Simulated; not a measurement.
The cell comes from COD entry 1010425, which wasn't checked; take it as a given geometry. It is an old determination, and later ones may differ.

Input and log of a run on SrHfO$_{3}$: DFT, PBE, all-electron LAPW, scalar-relativistic.

```yaml
crystal:
  lattice:
    - [4.069, 0.0, 0.0]
    - [0.0, 4.069, 0.0]
    - [0.0, 0.0, 4.069]
  atoms:
    - { symbol: Sr, position: [0.0, 0.0, 0.0] }
    - { symbol: Hf, position: [0.5, 0.5, 0.5] }
    - { symbol: O, position: [0.5, 0.5, 0.0] }
    - { symbol: O, position: [0.0, 0.5, 0.5] }
    - { symbol: O, position: [0.5, 0.0, 0.5] }
kpoints:
  mp_grid: { grid: [6, 6, 6] }
  band_path:
    path:
      - [0.0, 0.0, 0.0]
      - [0.0, 0.5, 0.0]
      - [0.5, 0.5, 0.0]
      - [0.0, 0.0, 0.0]
      - [0.5, 0.5, 0.5]
      - [0.0, 0.5, 0.0]
      - [0.5, 0.5, 0.5]
      - [0.5, 0.5, 0.0]
    npoints: 8
scf:
  occupations: { method: fermi_dirac, width: 0.02 }
hamiltonian:
  xc: pbe
  pseudopotentials: { kind: all_electron, lapw: { basis_error: 0.001 } }
output:
  forces: true
  stress: true
  eigenvalues: true
  fatbands: true
  populations: true
  dos: { projected: true, de: 0.2, e_range: [-14, 8] }
```

The log:

```
Sr: projections on atomic orbitals take those of the free atom 1s2 2s2 2p6 3s2 3p6 3d10 4s2 4p6 5s2, of charge +0.00 (hamiltonian.pseudopotentials.projection_atoms)
Hf: projections on atomic orbitals take those of the free atom 1s2 2s2 2p6 3s2 3p6 3d10 4s2 4p6 4d10 4f14 5s2 5p6 5d2 6s2, of charge +0.00 (hamiltonian.pseudopotentials.projection_atoms)
O: projections on atomic orbitals take those of the free atom 1s2 2s2 2p4, of charge +0.00 (hamiltonian.pseudopotentials.projection_atoms)
LAPW: plane waves up to 10.871 Å⁻¹, error target 1.0e-3 eV per atom; small_component_spin mean_spin; O in spheres of 0.865 Å, 8 of its electrons in bands, Dirac shells []; Sr in spheres of 1.170 Å, 28 of its electrons in bands, Dirac shells []; Hf in spheres of 1.170 Å, 44 of its electrons in bands, Dirac shells []
Engine: dft
Pseudopotentials: kind: all_electron
Pseudopotential: Sr, LAPW, valence charge 28, Koelling and Harmon's equation, gaussian nucleus
Pseudopotential: Hf, LAPW, valence charge 44, Koelling and Harmon's equation, gaussian nucleus
Pseudopotential: O, LAPW, valence charge 8, Koelling and Harmon's equation, gaussian nucleus
Functional definition: PBE
  parameter kappa = 0.804
  parameter beta = 0.06672455060314922
  exchange = pbe_x(kappa = kappa, mu = beta*pi^2/3)
  correlation = pbe_c(beta = beta)
Crystal: 5 atoms, lattice volume = 67.369 Å³
Basis set: ecut = 450.24249489325274 eV, 1419 PW (Γ), exchange–correlation at level 2
Bands: 58, of which v1, the nominal top of the filled ones, is band 48 counted from 1 (47 counted from 0)
Symmetry: 48 space group operations
Space group: Pm-3m (ITA 221), of the structure as read, at distance tolerance 4.1e-5 Å
k-points: 20 of 216
Non-local potential: Sr, projectors of the file, none
Non-local potential: Hf, projectors of the file, none
Non-local potential: O, projectors of the file, none
Initial density: superposition of atomic densities (chi_scale 0.1, normalization cell, long waves kept (reshape's long-wave potential 0.00 eV rms))
Initial wavefunctions: plane waves of lowest kinetic energy (no species holds an atomic orbital)
Functional: x = pbe(κ = 0.804, μ = 0.2195149727645171), c = pbe(β = 0.06672455060314922)
iter 1 solved again at ethr=1.29e-2 eV; its pass at ethr=1.00e-1 eV (dr2=1.23e1 eV) is discarded
SCF iter   1: F=—  HF=-502928.895248 eV  |F-HF|=—  |Δ(HF+E_count)|=         —  Δρ=1.26e-1  dr2=1.23e1  ethr=1.29e-2  ⟨swp⟩=2.0  Hψ=7226  notcnv=0
preconditioner: auto → Resta (q_TF=auto, 2.894 Å⁻¹)  ε∞=3.8  [insulator: Δε(μ)=7.062 eV  Ē_g=19.643 eV  σ=0.020 eV  W_gap=1.00  n_scr=26 (ndim 8)  ℏωp=32.6 eV  f_vac=0.001  D(μ)=0.00/eV (n_scr^D=0)  ε∞_Penn≈3.8]
iter 2 solved again at ethr=2.80e-4 eV; its pass at ethr=1.29e-2 eV (dr2=2.68e-1 eV) is discarded
SCF iter   2: F=—  HF=-502923.781309 eV  |F-HF|=—  |Δ(HF+E_count)|=    5.11e0  Δρ=2.64e-2  dr2=2.68e-1  ethr=2.80e-4  ⟨swp⟩=2.1  Hψ=5826  notcnv=0
SCF iter   3: F=—  HF=-502923.493412 eV  |F-HF|=—  |Δ(HF+E_count)|=   2.88e-1  Δρ=2.70e-2  dr2=6.62e-1  ethr=2.79e-4  ⟨swp⟩=3.0  Hψ=3811  notcnv=0
SCF iter   4: F=—  HF=-502923.565317 eV  |F-HF|=—  |Δ(HF+E_count)|=         —  Δρ=5.02e-3  dr2=2.73e-2  ethr=2.79e-4  ⟨swp⟩=3.0  Hψ=3656  notcnv=0
the basis was enlarged: its passes take 335.6 KiB over the memory plan, 2 of 2 planned eigensolver slots
SCF iter   5: F=—  HF=-502923.410752 eV  |F-HF|=—  |Δ(HF+E_count)|=   1.55e-1  Δρ=4.77e-3  dr2=1.31e-2  ethr=2.84e-5  ⟨swp⟩=3.0  Hψ=3836  notcnv=0
SCF iter   6: F=—  HF=-502923.407920 eV  |F-HF|=—  |Δ(HF+E_count)|=   2.83e-3  Δρ=1.96e-3  dr2=3.83e-3  ethr=1.36e-5  ⟨swp⟩=3.0  Hψ=3583  notcnv=0
SCF iter   7: F=—  HF=-502923.407105 eV  |F-HF|=—  |Δ(HF+E_count)|=   8.16e-4  Δρ=7.10e-4  dr2=5.27e-4  ethr=3.99e-6  ⟨swp⟩=2.0  Hψ=3413  notcnv=0
SCF iter   8: F=—  HF=-502923.407005 eV  |F-HF|=—  |Δ(HF+E_count)|=   9.95e-5  Δρ=9.20e-5  dr2=7.49e-6  ethr=5.49e-7  ⟨swp⟩=3.0  Hψ=3457  notcnv=0
SCF iter   9: F=—  HF=-502923.407008 eV  |F-HF|=—  |Δ(HF+E_count)|=   3.30e-6  Δρ=1.82e-5  dr2=2.27e-7  ethr=7.80e-9  ⟨swp⟩=3.0  Hψ=3505  notcnv=0
SCF iter  10: F=-502923.407008 eV  HF=-502923.407008 eV  |F-HF|=2.25e-8  |Δ(HF+E_count)|=   1.11e-8  Δρ=5.09e-6  dr2=1.56e-8  ethr=2.37e-10  ⟨swp⟩=3.0  Hψ=3432  notcnv=0
SCF 1 converged in 10 iterations: F = -502923.407008 eV  dr2 = 1.56e-8
NSCF: frozen V_eff on 57 k-points
SCF converged after 10 iterations
Free energy (F): -502923.407008 eV
Harris-Foulkes:  -502923.407008 eV  (|F-HF|=2.25e-8)
Internal energy: -502923.407008 eV  (E = F + TS)
E sigma→0 (E₀):  -502923.407008 eV
Fermi energy:    14.287793 eV
--- Per-component energies (eV) ---
  E_band       = -11106.981148
  E_kinetic    = 551722.968144
  E_xc         = -11983.387558
  E_electrostatic = -1042662.987595  (all electrons and nuclei)
  E_smearing   = -0.000000  (= −TS)
  E_closure    = 0.000000  (closes the sum)
  E_atoms      = -502883.122068  (free atoms, spherical and without spin; not in F)
  Σ components = -502923.407008   (vs F -502923.407008, Δ=0.00e0)
  Basis errors (estimates in eV, not in F): energy 4.5e-4 per atom: plane waves 4.0e-4 (2.4e-4 summed), levels above the bands 4.2e-165, relativity 1.5e-7, radial functions 4.5e-5, core shells 4.5e-12; eigenvalues (radial functions only) 2.0e-5; not estimated: angular momenta, meshes, grids; target (lapw.basis_error) 1.0e-3; muffin-tin radii O 0.865 Å, Sr 1.170 Å, Hf 1.170 Å
--- Forces (eV/Å), atoms counted from 1 ---
  atom   1  Sr     0.00000000    -0.00000000    -0.00000000
  atom   2  Hf    -0.00000000    -0.00000000    -0.00000000
  atom   3  O      0.00000000    -0.00000000     0.00000000
  atom   4  O     -0.00000000    -0.00000000    -0.00000000
  atom   5  O      0.00000000     0.00000000     0.00000000
  max |Σ_I F_I| component: 7.17e-30 eV/Å
--- Stress (GPa, compression-positive) ---
       10.780980       0.000000      -0.000000
        0.000000      10.780980       0.000000
       -0.000000       0.000000      10.780980
  P = ⅓ Tr σ = 10.7810 GPa (107.810 kbar)
--- Band table (eV; the first three rows and the last of 20) ---
  k-point 0: bands = ["-491.6686", "-491.2046", "-491.2046", "-491.2046", "-358.3978", "-358.3978", "-358.3978", "-313.5333", "-235.9020", "-235.9020", "-235.9020", "-186.2852", "-186.2852", "-186.2852", "-186.2619", "-186.2619", "-107.8457", "-107.8457", "-107.8448", "-107.8448", "-107.8448", "-47.0514", "-20.8539", "-15.9597", "-15.9597", "-15.9597", "-4.7019", "-4.0115", "-4.0115", "-2.8208", "-2.8208", "-2.8208", "3.0900", "3.0900", "3.0900", "3.1398", "3.1398", "3.1398", "3.1494", "10.3610", "10.3610", "10.3610", "11.3417", "11.3417", "11.3417", "12.2199", "12.2199", "12.2199", "16.2219", "16.2219", "16.2219", "17.2724", "17.4400", "17.4400", "21.0797", "21.0797", "21.0797", "21.7719"]
  k-point 1: bands = ["-491.6686", "-491.2046", "-491.2046", "-491.2046", "-358.3978", "-358.3978", "-358.3978", "-313.5333", "-235.9020", "-235.9020", "-235.9020", "-186.2852", "-186.2852", "-186.2852", "-186.2619", "-186.2619", "-107.8457", "-107.8457", "-107.8448", "-107.8448", "-107.8448", "-47.0512", "-20.8514", "-16.0067", "-15.9581", "-15.9581", "-4.7132", "-4.0046", "-3.8759", "-2.8154", "-2.8154", "-2.6816", "3.0912", "3.0912", "3.1113", "3.1389", "3.1429", "3.1429", "3.1490", "9.9826", "10.3079", "10.3079", "11.0652", "11.0652", "11.1489", "11.3745", "12.1382", "12.1382", "16.3464", "16.8967", "16.8967", "17.7696", "17.8554", "17.9220", "20.7556", "21.1822", "21.1822", "21.7769"]
  k-point 2: bands = ["-491.6686", "-491.2046", "-491.2046", "-491.2046", "-358.3978", "-358.3978", "-358.3978", "-313.5333", "-235.9020", "-235.9020", "-235.9020", "-186.2852", "-186.2852", "-186.2852", "-186.2619", "-186.2619", "-107.8457", "-107.8457", "-107.8448", "-107.8448", "-107.8448", "-47.0507", "-20.8465", "-16.0980", "-15.9549", "-15.9549", "-4.8452", "-3.9909", "-3.4067", "-2.8046", "-2.8046", "-2.4520", "3.0931", "3.0931", "3.1373", "3.1484", "3.1498", "3.1498", "3.1727", "8.8669", "10.2163", "10.2163", "10.4046", "10.5721", "10.5721", "10.8100", "12.0491", "12.0491", "16.6438", "18.3011", "18.3011", "18.5723", "18.6924", "19.3994", "20.0982", "21.1814", "21.1814", "21.7831"]
  k-point 19: bands = ["-491.6686", "-491.2046", "-491.2046", "-491.2046", "-358.3978", "-358.3978", "-358.3978", "-313.5333", "-235.9020", "-235.9020", "-235.9020", "-186.2852", "-186.2852", "-186.2852", "-186.2619", "-186.2619", "-107.8457", "-107.8457", "-107.8448", "-107.8448", "-107.8448", "-47.0484", "-20.8207", "-16.1344", "-16.1344", "-16.1344", "-3.0970", "-3.0970", "-3.0970", "-2.9972", "-2.9972", "-2.9972", "3.1467", "3.1645", "3.1645", "3.1645", "3.2464", "3.2464", "3.2464", "7.8740", "8.3609", "8.3609", "8.7779", "8.7779", "8.7779", "12.3406", "12.3406", "12.3406", "18.7062", "18.7062", "18.7062", "20.9230", "20.9230", "20.9230", "21.1818", "21.2464", "21.2464", "25.4045"]
--- Löwdin populations: 5 sites ---
  site symbol       q [e]
     0     Sr     36.2350
     1     Hf     70.8928
     2      O      8.8512
     3      O      8.8512
     4      O      8.8512
  spilling = 0.002378 (of n_electrons = 134.000000)
```

Run time: the run behind this (5 atoms in its input) took 35 s on 2 threads (processor not recorded). The program was a development build.
